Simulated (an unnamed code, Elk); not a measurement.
# TlCl: Fourier components of the all-electron density

```
Tl Cl
1.0
     3.83400    0.00000    0.00000
     0.00000    3.83400    0.00000
     0.00000    0.00000    3.83400
Tl Cl
1 1
Direct
  0.00000 0.00000 0.00000
  0.50000 0.50000 0.50000
```

Atoms are numbered in the order listed.

The cell is COD entry 9008794, as deposited and not checked against the literature; nothing was relaxed. It is an old determination, and later ones may differ.

Spin–orbit coupling is left out, though it moves levels of the heavy atoms by tenths of an eV or more.

All numbers below come from Elk 11.2.3 with local patches, DFT, PBE, all-electron APW+lo, Dirac cores, scalar-relativistic bands.

Numerical set-up: a Γ-centred 6×6×6 k mesh, Fermi–Dirac smearing of 0.0136 eV, R·Kmax = 8 on the mean sphere radius, lmax = 10, no spin polarisation; Elk's stock basis has no local orbital for empty d or f shells, so empty levels can lie too high; the unnamed code's LAPW agrees with Elk's plain run of this crystal within 0.15 eV in the gap (where the two part, Elk's levels and gaps are left out).

|F| is in electrons for the cell listed above (2 atoms), for atoms at rest (no thermal factor, no anomalous dispersion); h k l refer to that cell's reciprocal vectors, one member of each set of equal d and |F|.

| h k l | count | d (Å) | sin θ/λ (1/Å) | F modulus (e) |
| --- | --- | --- | --- | --- |
| 1 0 0 | 6 | 3.8340 | 0.130 | 59.94 |
| 1 -1 0 | 12 | 2.7110 | 0.184 | 82.67 |
| 1 1 1 | 8 | 2.2136 | 0.226 | 55.47 |
| 0 0 2 | 6 | 1.9170 | 0.261 | 74.28 |
| 1 2 0 | 24 | 1.7146 | 0.292 | 51.85 |
| 1 -2 1 | 24 | 1.5652 | 0.319 | ? |
| 0 2 -2 | 12 | 1.3555 | 0.369 | ? |
| 0 3 0 | 6 | 1.2780 | 0.391 | 46.34 |
| 1 -2 2 | 24 | 1.2780 | 0.391 | 46.33 |
| 3 1 0 | 24 | 1.2124 | 0.412 | ? |
| 1 -3 1 | 24 | 1.1560 | 0.433 | 44.19 |
| 2 -2 -2 | 8 | 1.1068 | 0.452 | 58.59 |

Q: Fill in the row 3 1 0.

A: |F| = 61.29 e.

Q: Fill in the row 1 -2 1.

A: |F| = 68.72 e.

Q: Fill in the row 0 2 -2.

A: |F| = 64.58 e.

Q: What is F(000)?

A: The number of electrons in the cell, 98.

Wall time with 2 atoms in the input: unnamed code, 7.1 s, on one thread (processor not recorded). The unnamed code was a development build.
